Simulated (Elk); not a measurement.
Runs of Elk 11.2.3 (patched build) on Li2S. Symmetry: Fm-3m, No. 225, cubic system. The conventional cell has a = 5.689 Å, b = 5.689 Å, c = 5.689 Å, α = 90.00°, β = 90.00°, γ = 90.00°. S (site symmetry m-3m) has 8 Li at 2.46 Å as nearest neighbours. Li (site symmetry -43m) has 4 S at 2.46 Å as nearest neighbours. 

| task | level | potentials or basis | muffin-tin radii | gmaxvr | lmaxapw | nxlo | lorbcnd | rgkmax | gap on the mesh (eV) | V0 of scaled cells (Å³/atom) | B0 (GPa) |
| --- | --- | --- | --- | --- | --- | --- | --- | --- | --- | --- | --- |
| equation of state | PBE | APW+lo converged | S 2.2, Li 1.8 bohr | 20 | 10 | 2 | yes | 10 | - | 15.48 | 41 |
| single point | PBEsol | APW+lo converged | S 2.2, Li 1.8 bohr | 20 | 10 | 2 | yes | 10 | 3.22 | - | - |
| band structure | PBEsol | APW+lo | S 2.2, Li 1.8 bohr | 14 | 9 | - | - | 8 | 3.23 | - | - |
| single point | PBE | APW+lo converged | S 2.2, Li 1.8 bohr | 20 | 10 | 2 | yes | 10 | (b) | - | - |
| band structure | LDA | APW+lo | S 2.2, Li 1.8 bohr | 14 | 9 | - | - | 8 | (a) | - | - |
| equation of state | PBEsol | APW+lo converged | Li 1.8, S 2.2 bohr | 20 | 10 | 2 | yes | 10 | - | 15.06 | (c) |
| single point | PBE | APW+lo | S 2.2, Li 1.8 bohr | 14 | 9 | - | - | 8 | 3.40 | - | - |

Alike in all rows: no spin polarisation; cell as given; k mesh 8 × 8 × 8; smearing fermi-dirac 0.05 eV.

**Question.** Estimate the missing entries.

**Answer.** (a) 3.17; (b) 3.39; (c) 42.

A k mesh can miss the band edges.

Not every run made on this cell is shown here.

Wall-clock times with 3 atoms in the input: LDA band structure, 7.5 s on 8 threads; PBEsol band structure, 7.8 s on 8 threads; PBE single point (2 runs), 9.5 to 59 s each on 4 threads; PBEsol single point, 35 s on 8 threads; PBEsol equation of state, 4.2 min on 8 threads; PBE equation of state, 6.4 min on 4 threads. They ran on Arm Neoverse V2. Launch command of the longest: `OMP_NUM_THREADS=4 elk`. Each time covers all that its run computed. The hosts were shared, so the times are rough.
